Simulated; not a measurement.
The system is LiPb.

```
CELL_PARAMETERS angstrom
2.49350 1.43962 2.06267
-2.49350 1.43962 2.06267
0.00000 -2.87925 2.06267
ATOMIC_POSITIONS crystal
Pb 0.00000 0.00000 0.00000
Li 0.50000 0.50000 0.50000
```

Base run:

```yaml
Program: an electronic-structure code
Functional: revPBE
Potentials_or_basis: all-electron LAPW, scalar-relativistic
Cutoff: 149 eV (chosen from the basis error)
Basis_error_allowed: 0.001 eV/atom
k_mesh: 8 × 8 × 8
Occupations: fermi-dirac, width 0.05 eV
Spin: no spin polarisation
```

Its results: pressure 2.0 GPa.

Question: After a change of settings the same cell gave: pressure -2.3 GPa. Which change was it?
A. functional from revPBE to PBEsol; k mesh from 8 × 8 × 8 to 6 × 6 × 6
B. functional from revPBE to PBEsol
C. functional from revPBE to LDA
D. functional from revPBE to RPBE

Answer: C.

LDA binds more tightly than revPBE, so the same cell stands under less pressure.

Runs at the PBE level aren't shown here.

Run times: 6 timed runs behind this (inputs of 2 atoms) took 6.9 to 13 s of wall time each (median 12 s), on one thread of Arm Neoverse V1. The hosts were shared, and the program was a development build.
